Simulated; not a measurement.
# CsI (Pm-3m) in the unnamed code: a series of runs

The runs below take CsI through equation of state, elastic constants, with PBEsol+D4, revPBE+D3(BJ).

Program: the unnamed code. These are calculated values, not measurements. Logs are shortened: lines on timing, memory, paths and dates and some standing lists are left out, and cuts for length are marked.

## Step 1: Starting point

The structure is cubic, space group Pm-3m (No. 221). Conventional cell: a = 4.567 Å, b = 4.567 Å, c = 4.567 Å, α = 90.00°, β = 90.00°, γ = 90.00°. Around Cs (site symmetry m-3m) lie 8 I at 3.95 Å. I (site symmetry m-3m) is surrounded by 8 Cs at 3.95 Å.

## Step 2: Equation of state, PBEsol+D4

run.py

```python
import json

import ase.io
import numpy as np
from ase.calculators.calculator import CalculationFailed, Calculator
from ase.stress import full_3x3_to_voigt_6_stress
from ase.units import GPa
from ase.eos import EquationOfState

import dft as az

class DftCalculator(Calculator):
    implemented_properties = ["energy", "free_energy", "forces", "stress", "magmom"]

    def calculate(self, atoms, properties, system_changes):
        super().calculate(atoms, properties, system_changes)
        structure = atoms.copy()
        structure.set_constraint()
        structure.set_momenta(None)
        structure.set_masses(None)
        outcome = (
            az.Crystal.from_ase(structure)
            .calculation()
            .basis(xc_grid=2)
            .kpoints(6, 6, 6)
            .functional("pbesol", dispersion="d4")
            .pseudopotentials(kind="paw", source="jth", xc_functional="pbe")
            .scf(tolerance=2e-10)
            .occupations(method="fermi_dirac", width=0.15)
            .forces()
            .stress()
            .run(threads=2)
        )
        if not outcome.report["converged"]:
            raise CalculationFailed("SCF not converged")
        report = outcome.report
        self.results = {
            "free_energy": report["lagrangian_ev"],
            "energy": report["lagrangian_ev"],
            "forces": np.array(report["forces_ev_ang"]),
            "stress": -GPa * full_3x3_to_voigt_6_stress(report["stress_gpa"]),
            "magmom": report["magnetization_mub"],
        }

np.set_printoptions(precision=5, suppress=True, linewidth=110)
atoms = ase.io.read("CsI.cif")
atoms.info.pop("occupancy", None)
atoms.calc = DftCalculator()
cell = atoms.cell.copy()
volumes, energies = [], []
for x in (0.94, 0.96, 0.98, 1.0, 1.02, 1.04, 1.06):
    atoms.set_cell(cell * x ** (1 / 3), scale_atoms=True)
    volumes.append(atoms.get_volume() / len(atoms))
    energies.append(atoms.get_potential_energy() / len(atoms))
    print(f"x {x:.2f}  V = {volumes[-1]:.4f} A^3/atom  E = {energies[-1]:.6f} eV/atom  P = {-atoms.get_stress()[:3].mean() / GPa:.3f} GPa")
v0, e0, b0 = EquationOfState(volumes, energies, eos="birchmurnaghan").fit()
print(f"V0 = {v0:.4f} A^3/atom, E0 = {e0:.6f} eV/atom, B0 = {b0 / GPa:.2f} GPa")
```

CsI.cif

```cif
data_CsI
_cell_length_a 4.56670000
_cell_length_b 4.56670000
_cell_length_c 4.56670000
_cell_angle_alpha 90.00000000
_cell_angle_beta 90.00000000
_cell_angle_gamma 90.00000000
_space_group_name_H-M_alt 'Pm-3m'
_space_group_name_Hall '-P 4 2 3'
_space_group_IT_number 221
loop_
_space_group_symop_operation_xyz
'x,y,z'
'-x,-y,-z'
'-y,x,z'
'y,-x,-z'
'-x,-y,z'
'x,y,-z'
'y,-x,z'
'-y,x,-z'
'x,-y,-z'
'-x,y,z'
'-y,-x,-z'
'y,x,z'
'-x,y,-z'
'x,-y,z'
'y,x,-z'
'-y,-x,z'
'z,x,y'
'-z,-x,-y'
'z,-y,x'
'-z,y,-x'
'z,-x,-y'
'-z,x,y'
'z,y,-x'
'-z,-y,x'
'-z,x,-y'
'z,-x,y'
'-z,-y,-x'
'z,y,x'
'-z,-x,y'
'z,x,-y'
'-z,y,x'
'z,-y,-x'
'y,z,x'
'-y,-z,-x'
'x,z,-y'
'-x,-z,y'
'-y,z,-x'
'y,-z,x'
'-x,z,y'
'x,-z,-y'
'-y,-z,x'
'y,z,-x'
'-x,-z,-y'
'x,z,y'
'y,-z,-x'
'-y,z,x'
'x,-z,y'
'-x,z,-y'
loop_
_atom_site_label
_atom_site_type_symbol
_atom_site_symmetry_multiplicity
_atom_site_Wyckoff_symbol
_atom_site_fract_x
_atom_site_fract_y
_atom_site_fract_z
_atom_site_occupancy
Cs1 Cs 1 a 0.0000000000 0.0000000000 0.0000000000 1
I1 I 1 b 0.5000000000 0.5000000000 0.5000000000 1
```

Potentials or basis: JTH PAW.

Launch:

```sh
python run.py
```

The log of the run:

```text
DeckWarning: basis.ecutwfc = 1200 eV, auto-derived from the records' recommended cutoffs: set by Cs (normal level)
DeckWarning: pseudopotentials/Cs.paw: the checks of this Cs dataset prove no rule for summing its radial tables, as where they were carried onto another mesh than they were made on, and Gregory's rule is taken, under which a leading mesh point left out moves its sums only by what lay on the interval it spanned. That does not make them correct, and they differ from Quantum ESPRESSO's on this file; a re-export a fr [...]
DeckWarning: pseudopotentials/I.paw: the checks of this I dataset prove no rule for summing its radial tables, as where they were carried onto another mesh than they were made on, and Gregory's rule is taken, under which a leading mesh point left out moves its sums only by what lay on the interval it spanned. That does not make them correct, and they differ from Quantum ESPRESSO's on this file; a re-export a frac [...]
PlacementWarning: RAYON_NUM_THREADS=2 ignored (pool sized by the plan → 2); use plan(threads=…)
x 0.94  V = 44.7616 A^3/atom  E = -5325.187026 eV/atom  P = -0.097 GPa
x 0.96  V = 45.7139 A^3/atom  E = -5325.185615 eV/atom  P = -0.371 GPa
x 0.98  V = 46.6663 A^3/atom  E = -5325.182687 eV/atom  P = -0.609 GPa
x 1.00  V = 47.6187 A^3/atom  E = -5325.178431 eV/atom  P = -0.818 GPa
x 1.02  V = 48.5711 A^3/atom  E = -5325.173023 eV/atom  P = -0.999 GPa
x 1.04  V = 49.5234 A^3/atom  E = -5325.166607 eV/atom  P = -1.156 GPa
x 1.06  V = 50.4758 A^3/atom  E = -5325.159321 eV/atom  P = -1.293 GPa
UserWarning: The minimum volume of your fit is not in your volumes.  You may not have a minimum in your dataset!
V0 = 44.4507 A^3/atom, E0 = -5325.187122 eV/atom, B0 = 14.26 GPa
```

engine_input.yaml:

```text
crystal:
  lattice:
    - [4.473475882671354, 0.0, 0.0]
    - [0.0, 4.473475882671354, 0.0]
    - [0.0, 0.0, 4.473475882671354]
  atoms:
    - { symbol: Cs, position: [0.0, 0.0, 0.0] }
    - { symbol: I, position: [0.5, 0.5, 0.5] }
basis:
  xc_grid: 2
kpoints:
  mp_grid:
    grid: [6, 6, 6]
hamiltonian:
  xc: pbesol
  dispersion: d4
  pseudopotentials:
    kind: paw
    source: jth
    xc_functional: pbe
scf:
  convergence:
    dr2_threshold: 2.0e-10
  occupations:
    method: fermi_dirac
    width: 0.15
output:
  forces: true
  stress: true
```

It took 21 s on 2 threads of Arm Neoverse V2, shared host; peak memory 0.83 GiB.

Results:

| Property | Result |
| --- | --- |
| Equilibrium volume | 44.45 Å³/atom (rough: see the caveat) |
| Bulk modulus | 14.3 GPa (rough) |

Energy against volume, from the lowest point:
```
volume (Å³/atom)  energy (meV/atom)
          44.762               0.00
          45.714               1.41
          46.666               4.34
          47.619               8.59
          48.571              14.00
          49.523              20.42
          50.476              27.71
```

Caveat: the minimum lies near or beyond the end of the volumes run.

## Step 3: Elastic constants, revPBE+D3(BJ)

run.py

```python
import json

import ase.io
import numpy as np
from ase.calculators.calculator import CalculationFailed, Calculator
from ase.stress import full_3x3_to_voigt_6_stress
from ase.units import GPa

import dft as az

class DftCalculator(Calculator):
    implemented_properties = ["energy", "free_energy", "forces", "stress", "magmom"]

    def calculate(self, atoms, properties, system_changes):
        super().calculate(atoms, properties, system_changes)
        structure = atoms.copy()
        structure.set_constraint()
        structure.set_momenta(None)
        structure.set_masses(None)
        outcome = (
            az.Crystal.from_ase(structure)
            .calculation()
            .basis(xc_grid=2)
            .kpoints(5, 5, 5)
            .functional("revpbe", dispersion="d3bj")
            .pseudopotentials(kind="paw")
            .scf(tolerance=2e-10)
            .occupations(method="cold", width=0.05)
            .forces()
            .stress()
            .run(threads=2)
        )
        if not outcome.report["converged"]:
            raise CalculationFailed("SCF not converged")
        report = outcome.report
        self.results = {
            "free_energy": report["lagrangian_ev"],
            "energy": report["lagrangian_ev"],
            "forces": np.array(report["forces_ev_ang"]),
            "stress": -GPa * full_3x3_to_voigt_6_stress(report["stress_gpa"]),
            "magmom": report["magnetization_mub"],
        }

np.set_printoptions(precision=5, suppress=True, linewidth=110)
atoms = ase.io.read("CsI.cif")
atoms.info.pop("occupancy", None)
atoms.calc = DftCalculator()
cell = atoms.cell[:].copy()
pairs = [(0, 0), (1, 1), (2, 2), (1, 2), (0, 2), (0, 1)]
C = np.zeros((6, 6))
for j, (a, b) in enumerate(pairs):
    stress = []
    for e in (0.01, -0.01):
        strain = np.eye(3)
        strain[a, b] += e if a == b else e / 2
        strain[b, a] = strain[a, b]
        atoms.set_cell(cell @ strain, scale_atoms=True)
        stress.append(atoms.get_stress())
    C[:, j] = (stress[0] - stress[1]) / (2 * 0.01) / GPa
print("clamped-ion stress-strain coefficients (GPa, Voigt)", C.round(1), sep="\n")
print(f"Voigt bulk modulus {(C[:3, :3].sum()) / 9:.1f} GPa")
json.dump({"C": C.tolist()}, open("results.json", "w"))
```

CsI.cif is that of step 2.

Potentials or basis: unnamed-code PAW.

Launch:

```sh
python run.py
```

It took 13 s on 2 threads of Arm Neoverse V2, shared host; peak memory 0.5 GiB.

It converged, with:

```
Clamped-ion elastic constants C11, C12, C44 : 23, 6, 7 GPa
Voigt bulk modulus                          : 12 GPa
```

Elastic tensor in Voigt notation (GPa, ions clamped, in the Cartesian axes of the cell as first typed):
```
23  6  6  0  0  0
 6 23  6  0  0  0
 6  6 23  0  0  0
 0  0  0  7  0  0
 0  0  0  0  7  0
 0  0  0  0  0  7
```

Caveat: the potentials were made for another functional, which shifts forces and pressure.
